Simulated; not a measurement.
A run of the program:

The input input.yaml:

```yaml
crystal:
  lattice: { a: 5.57369383, b: 5.57369383, c: 5.57369383, alpha: 90.0, beta: 90.0, gamma: 90.0 }
  space_group: 225
  reduce_to_primitive: true
  atoms:
    - { symbol: Br, wyckoff: "4b", position: [0.5, 0.0, 0.0] }
    - { symbol: Li, wyckoff: "4a", position: [0.0, 0.0, 0.0] }
hamiltonian:
  xc: r2scan
  pseudopotentials: { kind: paw, source: dft }
  dispersion: d4
kpoints:
  mp_grid: { grid: [8, 8, 8] }
scf:
  occupations: { method: fixed }
  n_extra_bands: 12
output:
  eigenvalues: true
  optics: { e_range: [0, 14], sigma: 0.2, nscf_kmesh: { grid: [11, 11, 11] } }
```

Potentials or basis: built-in PAW earlier set.

Run with:

```sh
$ dft run input.yaml --threads 1 --pin off --max-ram 2560MiB --backend cpu --events-out ev --progress --plain --runs-dir out
```

Hardware: 1 thread of Arm Neoverse V1, on a shared host.

**Question.** How long does it take, and how much memory?

**Answer.** Run time: 67 s on 1 thread of Arm Neoverse V1, on a shared host, peak memory 0.81 GiB. Counts: scf iterations 9, plane waves 2109, k points 29, bands 22.
